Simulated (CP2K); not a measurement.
Crystal: SiRu.

```
CELL_PARAMETERS angstrom
2.91612 0.00000 0.00000
0.00000 2.91612 0.00000
0.00000 0.00000 2.91612
ATOMIC_POSITIONS crystal
Ru 0.00000 0.00000 0.00000
Si 0.50000 0.50000 0.50000
```

The cell comes from a database or a generator and needn't be the stable form of this composition.

Base run:

- Program: CP2K 2026.2
- Functional: PW91
- Potentials or basis: POTENTIAL_UZH Ru GTH-PBE-q16, Si GTH-PBE-q4; TZVP-MOLOPT-PBE-GTH basis
- Density cutoff: 9184 eV
- k mesh: 9 × 9 × 9
- Occupations: fermi-dirac, width 0.05 eV
- Spin: no spin polarisation

Its results: band gap on the k mesh none (metal or under the smearing width); pressure 8.3 GPa.

**Question.** After a change of settings the same cell gave: band gap on the k mesh none (metal or under the smearing width); pressure 0.5 GPa. Which change was it?
A. functional from PW91 to WC
B. functional from PW91 to OLYP
C. functional from PW91 to PBEsol
D. functional from PW91 to r2SCAN

**Answer.** B.

Caveats: the potentials were made for another functional, which shifts forces and pressure; the basis of atomic orbitals isn't converged, which shifts pressures, moduli and gaps.

Cost: 7 timed runs behind this (inputs of 2 atoms) took 42 s to 1.7 min of wall time each (median 46 s), on one thread of Intel Xeon 6975P-C (Granite Rapids). Of these: PBE single point, 42 s; r2SCAN band structure, 1.7 min. The times give a sense of scale, and aren't a controlled comparison. The hosts were shared with other jobs.
